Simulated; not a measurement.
# NaFeO2 (R-3m): settings compared

The runs below take NaFeO2 through relaxation of cell and atoms, single point, with BLYP, PBE.

All numbers are computed with an electronic-structure code; they aren't measurements. Logs are shortened: lines on timing, memory, paths and dates and some standing lists are left out, and cuts for length are marked.

### 1 The structure

It takes space group R-3m (No. 166, trigonal). The conventional cell has a = 3.018 Å, b = 3.018 Å, c = 16.011 Å, α = 90.00°, β = 90.00°, γ = 120.00°. Fe (site symmetry -3m) has 6 O at 2.06 Å as nearest neighbours. Na (site symmetry -3m) is surrounded by 6 O at 2.35 Å. O (site symmetry 3m) is surrounded by 3 Fe at 2.06 Å and 3 Na at 2.35 Å.

The cell is a database's computed one.

### 2 Relaxation of cell and atoms, BLYP, collinear spin, ferromagnetic start

Input file input.yaml:

```yaml
crystal:
  lattice:
    - [1.5090029946, 0.8712232851, 5.337054717]
    - [-1.5090029946, 0.8712232851, 5.337054717]
    - [0.0, -1.7424465703, 5.337054717]
  atoms:
    - { symbol: Fe, position: [0.5, 0.5, 0.5], spin: 3.0 }
    - { symbol: Na, position: [0.0, 0.0, 0.0] }
    - { symbol: O, position: [0.23486116, 0.23486116, 0.23486116] }
    - { symbol: O, position: [0.76513884, 0.76513884, 0.76513884] }
hamiltonian:
  xc: blyp
  pseudopotentials: { kind: paw }
magnetization:
  spin_polarized: true
kpoints:
  mp_grid: { grid: [10, 10, 10] }
scf:
  occupations: { method: fermi_dirac, width: 0.05 }
output:
  forces: true
  stress: true
relax:
  f_tol: 0.01
  max_steps: 40
  cell: { stress_tol: 0.05 }
```

Potentials or basis: built-in PAW.

Run with:

```sh
$ dft run input.yaml --threads 2 --pin off --max-ram 5632MiB --backend cpu --events-out ev --progress --plain --runs-dir out
```

Log:

```text
Warning: RAYON_NUM_THREADS=2 ignored (pool sized by the plan → 2); use --threads N
basis.fft_grid_basis auto: the FFT boxes are laid along the combinations [[1, 0, -1], [0, 1, -1], [0, 0, 1]] of the cell's own vectors, 3.018, 3.018 and 5.614 Å long. The dense box has 24×24×40 points. Along the cell's own vectors, as sized, it would have 40×40×40, 2.78 times as many. Of the 12 symmetry operations that the crystal satisfies within crystal.symmetry.tolerance (time reversal apart; of a slab, those that keep its plane) the dense box along the cell's own vectors carries 12, and the one as laid loses 8 of those. basis.fft_grid_basis: typed keeps the cell's own vectors: state it where this run's energies or levels are differenced outside the engine with another run's, or held beside a run that keeps those vectors.
Engine: dft, x86_64-unknown-linux-gnu
Pseudopotentials: kind: paw
Pseudopotential: Fe, paw, valence charge 16, recommended cutoff 420 eV (normal), Fe.paw
Pseudopotential: Na, paw, valence charge 9, recommended cutoff 420 eV (normal), Na.paw
Pseudopotential: O, paw, valence charge 6, recommended cutoff 420 eV (normal), O.paw
Functional definition: BLYP
  parameter beta = 0.0042
  parameter a = 0.04918
  parameter b = 0.132
  parameter c = 0.2533
  parameter d = 0.349
  exchange = b88_x(beta = beta)
  correlation = lyp_c(a = a, b = b, c = c, d = d)
Crystal: 4 atoms, lattice volume = 42.099 Å³
Basis set: ecut = 420 eV, 809 PW (Γ), FFT grids on a1−a3, a2−a3, a3, exchange–correlation on 48×48×80 points (8 copies of the dense FFT grid, shifted against one another)
Bands: 24, of which v1, the nominal top of the filled ones, is band 19 counted from 1 (18 counted from 0)
Symmetry: 12 space group operations
Space group: R-3m (ITA 166), of the structure as read, at distance tolerance 3.5e-5 Å
Magnetic group: BNS 166.97 (UNI 1327), of the structure as read, at distance tolerance 3.5e-5 Å
k-points: 116 of 1000
Non-local potential: Fe, projectors of the file, l = 0: 3, l = 1: 2, l = 2: 3, l = 3: 1
Non-local potential: Na, projectors of the file, l = 0: 3, l = 1: 2, l = 2: 1
Non-local potential: O, projectors of the file, l = 0: 2, l = 1: 2, l = 2: 1
PAW form: soft (Blöchl's): semilocal exchange-correlation on the pseudo side does not see the compensation charge
PAW frozen core: Fe, regenerated for the run's functional, and the local potential with it (the file was generated under x = pbe(κ = 0.804, μ = 0.2195149727645171), c = pbe(β = 0.06672455060314922))
PAW frozen core: Na, regenerated for the run's functional, and the local potential with it (the file was generated under x = pbe(κ = 0.804, μ = 0.2195149727645171), c = pbe(β = 0.06672455060314922))
PAW frozen core: O, regenerated for the run's functional, and the local potential with it (the file was generated under x = pbe(κ = 0.804, μ = 0.2195149727645171), c = pbe(β = 0.06672455060314922))
PAW one-centre angular grid: Fe, 590 points (default); XC on 64 Gauss nodes
PAW one-centre angular grid: Na, 110 points (default); XC on 96 Gauss nodes
PAW one-centre angular grid: O, 110 points (default); XC on 64 Gauss nodes
Initial density: superposition of atomic densities (chi_scale 0.1, normalization cell, long waves kept (reshape's long-wave potential 0.11 eV rms))
Starting moments: Σ|m| = 3 μB on 1 of 4 sites
Initial wavefunctions: pseudopotential atomic-orbital guess
Functional: x = b88, c = lyp
SCF iter   1: F=—  HF=-7117.447283 eV  |F-HF|=—  |Δ(HF+E_count)|=         —  Δρ=7.33e-2 (↑7.33e-2 ↓4.47e-2)  dr2=3.38e0  dr2_m=3.49e-1  M=3.206 μB ∫|m|=3.207 μB  β_m=0.30  ethr=3.10e-3  ⟨swp⟩=5.3  Hψ=21163  notcnv=0
Mixer restart at iter 1: flushing history
preconditioner: auto → Kerker (q_TF=auto, 2.670 Å⁻¹)  [metal: Δε(μ)=0.001 eV  Ē_g=15.694 eV  σ=0.050 eV  W_gap=0.00  n_scr=16 (ndim 8)  ℏωp=29.7 eV  f_vac=0.000  D(μ)=4.88/eV (n_scr^D=60)]
spin=Collinear: Kerker preconditioning applied to the charge; magnetization (m = ρ↑ − ρ↓) channel mixes plain (no charge-response kernel on spin).
SCF iter   2: F=—  HF=-7117.245037 eV  |F-HF|=—  |Δ(HF+E_count)|=   2.02e-1  Δρ=4.02e-2 (↑4.02e-2 ↓3.02e-2)  dr2=1.07e0  dr2_m=2.17e-1  M=3.314 μB ∫|m|=3.316 μB  β_m=0.44  ethr=3.10e-3  ⟨swp⟩=2.9  Hψ=12235  notcnv=0  defer=105
SCF iter   3: F=—  HF=-7117.123998 eV  |F-HF|=—  |Δ(HF+E_count)|=   1.21e-1  Δρ=2.02e-2 (↑2.02e-2 ↓1.73e-2)  dr2=3.71e-1  dr2_m=8.09e-2  M=3.438 μB ∫|m|=3.441 μB  β_m=0.64  ethr=2.89e-3  ⟨swp⟩=2.1  Hψ=9639  notcnv=0  defer=110
SCF iter   4: F=—  HF=-7117.072132 eV  |F-HF|=—  |Δ(HF+E_count)|=   5.19e-2  Δρ=1.07e-2 (↑6.43e-3 ↓1.07e-2)  dr2=9.77e-2  dr2_m=1.74e-2  M=3.673 μB ∫|m|=3.680 μB  β_m=0.81  ethr=1.00e-3  ⟨swp⟩=2.7  Hψ=10626  notcnv=0  defer=110
[... 107 lines left out ...]
SCF iter   4: F=—  HF=-7117.194133 eV  |F-HF|=—  |Δ(HF+E_count)|=   1.31e-7  Δρ=4.60e-6 (↑2.38e-6 ↓4.60e-6)  dr2=9.73e-9  dr2_m=3.41e-9  M=4.911 μB ∫|m|=4.919 μB  β_m=0.61  ethr=3.52e-11  ⟨swp⟩=2.0  Hψ=8646  notcnv=0
SCF iter   5: F=—  HF=-7117.194133 eV  |F-HF|=—  |Δ(HF+E_count)|=   3.56e-8  Δρ=3.30e-6 (↑2.78e-6 ↓3.30e-6)  dr2=1.44e-9  dr2_m=3.67e-9  M=4.911 μB ∫|m|=4.919 μB  β_m=0.80  ethr=2.63e-11  ⟨swp⟩=2.0  Hψ=8711  notcnv=0
SCF iter   6: F=-7117.194133 eV  HF=-7117.194133 eV  |F-HF|=4.14e-9  |Δ(HF+E_count)|=   1.38e-8  Δρ=1.99e-6 (↑1.67e-6 ↓1.99e-6)  dr2=4.34e-9  dr2_m=2.60e-10  M=4.911 μB ∫|m|=4.919 μB  ethr=3.90e-12  ⟨swp⟩=2.0  Hψ=18853  notcnv=0
SCF 8 converged in 6 iterations: F = -7117.194133 eV  dr2 = 4.34e-9
relax step   8: F+E_penalty+E_count = -7117.19413274 eV  Δ(F+E_penalty+E_count) = +8.793e-5 eV  max|allowed force component| = 3.140e-4 eV/Å  Δτ_max = 0.0002 Å  P = +0.001 GPa  Ω = 45.023 Å³  energy of the carried Pulay correction = -9.995e-4 eV  (6 SCF iters, dr2 threshold 6.58e-9 eV, accepted)
iter 1 solved again at ethr=6.08e-8 eV; its pass at ethr=3.10e-3 eV (dr2=2.25e-5 eV) is discarded
SCF iter   1: F=—  HF=-7117.192594 eV  |F-HF|=—  |Δ(HF+E_count)|=         —  Δρ=3.17e-4 (↑3.17e-4 ↓1.80e-4)  dr2=3.05e-6  dr2_m=2.46e-6  M=4.912 μB ∫|m|=4.919 μB  β_m=0.65  ethr=6.08e-8  ⟨swp⟩=3.0  Hψ=36120  notcnv=0
SCF iter   2: F=—  HF=-7117.194795 eV  |F-HF|=—  |Δ(HF+E_count)|=   2.20e-3  Δρ=1.15e-4 (↑1.15e-4 ↓6.72e-5)  dr2=1.40e-6  dr2_m=2.99e-7  M=4.912 μB ∫|m|=4.919 μB  β_m=0.52  ethr=8.24e-9  ⟨swp⟩=2.0  Hψ=8718  notcnv=0
SCF iter   3: F=—  HF=-7117.195031 eV  |F-HF|=—  |Δ(HF+E_count)|=   2.36e-4  Δρ=5.67e-5 (↑5.67e-5 ↓3.25e-5)  dr2=1.24e-7  dr2_m=7.77e-8  M=4.912 μB ∫|m|=4.919 μB  β_m=0.53  ethr=3.80e-9  ⟨swp⟩=2.0  Hψ=8008  notcnv=0
SCF iter   4: F=—  HF=-7117.195113 eV  |F-HF|=—  |Δ(HF+E_count)|=   8.16e-5  Δρ=4.82e-6 (↑2.61e-6 ↓4.82e-6)  dr2=7.69e-9  dr2_m=3.57e-9  M=4.912 μB ∫|m|=4.919 μB  β_m=0.59  ethr=3.35e-10  ⟨swp⟩=2.0  Hψ=8829  notcnv=0
SCF iter   5: F=—  HF=-7117.195113 eV  |F-HF|=—  |Δ(HF+E_count)|=   8.41e-8  Δρ=3.17e-6 (↑3.17e-6 ↓1.80e-6)  dr2=1.02e-9  dr2_m=2.22e-9  M=4.911 μB ∫|m|=4.919 μB  β_m=0.70  ethr=2.08e-11  ⟨swp⟩=2.0  Hψ=9766  notcnv=0
SCF iter   6: F=—  HF=-7117.195126 eV  |F-HF|=—  |Δ(HF+E_count)|=   1.29e-5  Δρ=1.54e-6 (↑1.54e-6 ↓1.49e-6)  dr2=1.33e-9  dr2_m=4.90e-10  M=4.911 μB ∫|m|=4.919 μB  β_m=0.63  ethr=2.75e-12  ⟨swp⟩=3.0  Hψ=11485  notcnv=0
SCF iter   7: F=—  HF=-7117.195126 eV  |F-HF|=—  |Δ(HF+E_count)|=   2.76e-9  Δρ=6.90e-7 (↑6.90e-7 ↓4.84e-7)  dr2=2.04e-10  dr2_m=8.17e-11  M=4.911 μB ∫|m|=4.919 μB  β_m=0.81  ethr=2.75e-12  ⟨swp⟩=2.0  Hψ=8949  notcnv=0
SCF iter   8: F=—  HF=-7117.195126 eV  |F-HF|=—  |Δ(HF+E_count)|=  8.93e-10  Δρ=1.40e-7 (↑7.58e-8 ↓1.40e-7)  dr2=5.38e-12  dr2_m=3.60e-12  M=4.911 μB ∫|m|=4.919 μB  β_m=0.85  ethr=1.00e-12  ⟨swp⟩=2.0  Hψ=8849  notcnv=0
SCF iter   9: F=-7117.195126 eV  HF=-7117.195126 eV  |F-HF|=1.09e-11  |Δ(HF+E_count)|=  3.00e-11  Δρ=1.80e-7 (↑5.47e-8 ↓1.80e-7)  dr2=1.59e-11  dr2_m=5.10e-12  M=4.911 μB ∫|m|=4.919 μB  ethr=1.00e-12  ⟨swp⟩=2.5  Hψ=16729  notcnv=0
SCF 9 converged in 9 iterations: F = -7117.195126 eV  dr2 = 1.59e-11
relax step   9: F+E_penalty+E_count = -7117.19512560 eV  Δ(F+E_penalty+E_count) = -9.929e-4 eV  max|allowed force component| = 3.160e-4 eV/Å  Δτ_max = 0.0000 Å  P = +0.015 GPa  Ω = 45.023 Å³  stress off target by 1.58e-2 GPa  SCF on the basis re-selected at this cell (its energy is not comparable with the rows above)  (9 SCF iters)
basis re-selected at this cell: Δ(F+E_penalty+E_count) = -9.929e-4 eV, ΔP = +0.014 GPa vs the last step (what re-selecting the basis moved, of the pressure what is left beyond the Pulay correction that the steps carried, after the strain that the cell walked since its last selection, with what the two solves' SCF thresholds leave and, on support functions, any second-order correction that the steps lacked; it is no measure of the basis error at this ecutwfc). This SCF's stress stands 1.58e-2 GPa from its target on what of the cell is left free (relax.cell.stress_tol is 5.00e-2 GPa) and its largest allowed force component is 3.16e-4 eV/Å (relax.f_tol is 1.00e-2 eV/Å): within both
SCF converged after 9 iterations
Magnetization: 4.9115 μB (20.9557 up, 16.0443 down)
Absolute magnetization: 4.9190 μB (∫|ρ↑−ρ↓|, with the PAW one-centre terms)
Spin contamination: 0.0088 ħ² per cell (⟨S²⟩ above its minimum at these occupations)
Per-site moments (μB) at R_I (Å): [(3.7923710014173118, 0.8661113143005374), (0.008456949089914892, 0.9928680449917798), (0.38819941858343543, 0.8661113143005378), (0.38819941858343543, 0.8661113143005374)]
Free energy (F): -7117.195126 eV
Harris-Foulkes:  -7117.195126 eV  (|F-HF|=1.09e-11)
Internal energy: -7117.183873 eV  (E = F + TS)
E sigma→0 (E₀):  -7117.189499 eV
Entropy (-TS):   -0.011252 eV (-2.813 meV/atom)
Fermi energy:    8.817065 eV
--- Per-component energies (eV) ---
  E_band       = -538.964262
  E_kinetic    = 806.042974
  E_local      = -4619.867203  (includes V_loc(G=0)·N_el)
  E_nonlocal   = 436.032679
  E_hartree    = 1814.552405
  E_xc         = -298.303135
  E_vxc        = -381.154242  (∫ρ·V_xc dr)
  E_paw        = -1965.066090  (= ΣΔE_a)
  E_vpaw       = -409.128424  (= ΣTr[D̂ρ^β])
  E_aug_tail   = 0.005379  (compensation charges beyond the density's cutoff)
  E_ewald      = -3290.598844
  E_core_change = 0.017961  (= ΣΔE_core)
  E_smearing   = -0.011252  (= −TS)
  E_closure    = -0.000000  (closes the sum)
  Σ components = -7117.195126   (vs F -7117.195126, Δ=0.00e0)
--- Forces (eV/Å), atoms counted from 1 ---
  atom   1  Fe     0.00000000     0.00000000    -0.00000000
  atom   2  Na     0.00000000     0.00000000    -0.00000000
  atom   3  O      0.00000000    -0.00000000     0.00031596
  atom   4  O     -0.00000000     0.00000000    -0.00031596
  max |Σ_I F_I| component: 8.67e-19 eV/Å
--- Stress (GPa, compression-positive) ---
        0.015217       0.000000      -0.000000
        0.000000       0.015217      -0.000000
       -0.000000      -0.000000       0.015781
  P = ⅓ Tr σ = 0.0154 GPa (0.154 kbar)
--- Relaxed structure (7 steps of the walk, 7 accepted, 2 SCFs on fresh bases) ---
  F+E_penalty+E_count = -7117.19512560 eV   max|allowed force component| = 3.160e-4 eV/Å   (the final SCF, on the basis selected at the relaxed cell)
  cell:  # Å, volume = 45.0227 Å³
    - [1.5435913249678601, 0.8911928669719306, 5.454763853460212]
    - [-1.5435913249678601, 0.8911928669719306, 5.454763853460212]
    - [-3.2560382775479415e-34, -1.782385733994964, 5.454763853451864]
  atoms:
    - { symbol: Fe, position: [0.5, 0.5, 0.49999999999999994] }
    - { symbol: Na, position: [4.0272139178899625e-20, 4.027213917889963e-20, 4.027213917741108e-20] }
    - { symbol: O, position: [0.23448597350907507, 0.23448597350907507, 0.23448597350907505] }
    - { symbol: O, position: [0.7655140264909249, 0.7655140264909249, 0.7655140264909249] }
```

Run time: 61 s. Hardware: 2 threads of Intel Xeon Platinum 8259CL at 2.50GHz (Skylake/Cascade Lake), shared host; peak memory 0.56 GiB.

Results:

- Free energy: -7117.1951 eV
- Relaxed volume: 11.26 Å³/atom
- Relaxed cell: a = 5.739 Å, b = 5.739 Å, c = 5.739 Å, α = 31.21°, β = 31.21°, γ = 31.21°
- Space group after relaxing (to 0.05 Å): R-3m (No. 166)
- Energy gained by relaxing: 18.7 meV/atom
- Ionic steps: 9
- Pressure after relaxing: 0.0 GPa
- Net moment: 4.91 μB per cell
- Absolute moment: 4.92 μB per cell
- Site moments: Fe +3.79; Na +0.01; O +0.39 μB

Step by step:
```csv
step,energy change (eV),largest force (eV/Å),volume (Å³)
1,0.0000,0.3131,42.10
2,-0.0489,0.1577,43.53
3,-0.0586,0.0127,44.74
4,-0.0585,0.0026,44.78
5,-0.0585,0.0006,44.78
6,-0.0743,0.0003,44.78
7,-0.0738,0.0002,45.00
8,-0.0737,0.0003,45.02
9,-0.0747,0.0003,45.02
```

Final structure:
```xyz
4
Lattice="1.5436 0.8912 5.4548 -1.5436 0.8912 5.4548 0.0000 -1.7824 5.4548" Properties=species:S:1:pos:R:3 pbc="T T T"
Fe    0.0000    0.0000    8.1821
Na    0.0000    0.0000    0.0000
O     0.0000    0.0000    3.8372
O     0.0000    0.0000   12.5271
```

Caveat: the plane-wave basis is chosen anew once the cell has moved, so the energies of steps on either side of that aren't comparable; the pressure holds a Pulay correction of +0.7 GPa for the finite cutoff; a cell with one magnetic atom can't hold antiferromagnetic order, which such compounds often take; the PAW data sets come from PBE, with cores solved anew for the run's functional, which leaves a small shift of forces and pressure.

### 3 Single point, PBE, collinear spin, ferromagnetic start

input.yaml: that of step 2 with these lines changed.

```diff
@@ -11,3 +11,3 @@
 hamiltonian:
-  xc: blyp
+  xc: pbe
   pseudopotentials: { kind: paw }
@@ -18,3 +18,3 @@
 scf:
-  occupations: { method: fermi_dirac, width: 0.05 }
+  occupations: { method: gaussian, width: 0.012 }
 output:
@@ -22,5 +22,2 @@
   stress: true
-relax:
-  f_tol: 0.01
-  max_steps: 40
-  cell: { stress_tol: 0.05 }
+  eigenvalues: true
```

Potentials or basis: built-in PAW.

Run with:

```sh
$ dft run input.yaml --threads 2 --pin off --max-ram 5632MiB --backend cpu --events-out ev --progress --plain --runs-dir out
```

Run time: 10 s. Hardware: 2 threads of Intel Xeon Platinum 8259CL at 2.50GHz (Skylake/Cascade Lake), shared host; peak memory 0.52 GiB.

It converged, with:

```yaml
Free_energy: -7102.1952 eV
Pressure: 5.5 GPa
Largest_force: 0.188 eV/Å
Band_gap_on_the_k_mesh: none (metal or under the smearing width)
Net_moment: 4.91 μB per cell
Absolute_moment: 4.92 μB per cell
Site_moments: Fe +3.79; Na +0.01; O +0.37 μB
```

Forces on the atoms (eV/Å):
```
Fe   0.000  0.000  0.000
Na   0.000  0.000  0.000
O    0.000  0.000  0.188
O    0.000  0.000 -0.188
```

Stress tensor (GPa, compression positive):
```
5.47 0.00 0.00
0.00 5.47 0.00
0.00 0.00 5.60
```

Levels at points of the mesh, in eV from the Fermi level:
Spin up:
```csv
k point,band 18,band 19,band 20,band 21,band 22,band 23,band 24
"(0.00, 0.00, 0.00)",-2.07,-2.07,0.02,0.02,3.05,6.83,9.07
"(0.00, 0.00, -0.50)",-3.23,-2.94,-0.63,-0.09,8.32,8.43,9.36
"(0.00, -0.50, -0.50)",-3.09,-3.03,-0.41,-0.07,6.82,8.84,9.35
"(-0.50, -0.50, -0.50)",-2.14,-2.14,0.08,0.08,5.11,5.33,8.87
```
Spin down:
| k point | band 12 | band 13 | band 14 | band 15 | band 16 | band 17 | band 18 | band 19 | band 20 | band 21 |
| --- | --- | --- | --- | --- | --- | --- | --- | --- | --- | --- |
| (0.00, 0.00, 0.00) | -3.84 | -3.84 | -1.66 | -1.44 | -1.44 | 0.14 | 0.14 | 0.78 | 2.63 | 2.63 |
| (0.00, 0.00, -0.50) | -4.65 | -3.57 | -3.56 | -2.80 | -2.61 | 0.03 | 0.78 | 0.95 | 2.31 | 2.61 |
| (0.00, -0.50, -0.50) | -4.74 | -3.56 | -3.28 | -2.62 | -2.49 | -0.10 | 0.78 | 0.94 | 2.45 | 2.63 |
| (-0.50, -0.50, -0.50) | -3.81 | -3.81 | -2.95 | -1.51 | -1.51 | 0.14 | 0.14 | 0.83 | 2.68 | 2.68 |

Caveat: the pressure holds a Pulay correction of +0.6 GPa for the finite cutoff; a cell with one magnetic atom can't hold antiferromagnetic order, which such compounds often take; semilocal functionals often make such compounds metallic where correlation or magnetic order opens a gap, which also shifts bond lengths.
